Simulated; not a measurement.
**Cu3Sn under changes of volume**

One of the cells (14.652 Å³/atom); the others are scaled copies at fixed shape and fractional positions:

```xyz
4
Lattice="0.0000 3.0830 3.0830 3.0830 0.0000 3.0830 3.0830 3.0830 0.0000" Properties=species:S:1:pos:R:3 pbc="T T T"
Sn    0.0000    0.0000    0.0000
Cu    1.5415    1.5415    1.5415
Cu    4.6245    4.6245    4.6245
Cu    3.0830    3.0830    3.0830
```

The cell comes from a database or a generator and needn't be the stable form of this composition.

| Property | Result |
| --- | --- |
| Program | unnamed code |
| Functional | PBEsol |
| Potentials or basis | built-in PAW |
| Cutoff | 420 eV (not typed: the program's choice for these potentials) |
| k mesh | 8 × 8 × 8 |
| Occupations | fermi-dirac, width 0.05 eV |
| Spin | no spin polarisation |

```tsv
volume (Å³/atom)	energy over the lowest point (meV/atom)	pressure (GPa)
13.773	0.00	1.0
14.066	0.56	-1.6
14.359	5.74	-4.0
14.652	14.93	-6.1
14.945	27.64	-7.9
15.238	43.45	-9.4
15.531	?	?
```

Problem. What does the run at 15.531 Å³/atom give?

Solution. Energy over the lowest point 61.96 meV/atom; pressure -10.8 GPa.

Worked out: A Birch-Murnaghan fit of order 3 (a polynomial in V^(-2/3)) to the other rows has its minimum at 13.88 Å³/atom with B0 = V·E''(V) = 129 GPa and B' = 5.3. It gives 61.94 meV/atom at 15.531 Å³/atom, against the run's 61.96, and -dE/dV = -10.8 GPa, against -10.8.

Energies are extrapolated to zero smearing.

Caveats: the PAW data sets come from PBE, with cores solved anew for the run's functional, which leaves a small shift of forces and pressure.

Cost: 7 timed runs behind this (PBEsol single point; inputs of 4 atoms) needed 2.8 to 5.3 s of wall time each (median 3.3 s), on one thread of Intel Xeon at 2.3 GHz. Launch command: `dft run input.yaml --threads 1 --pin off --max-ram 3584MiB --backend cpu --events-out ev --progress --plain --runs-dir out`. The hosts were shared, and the program was a development build.
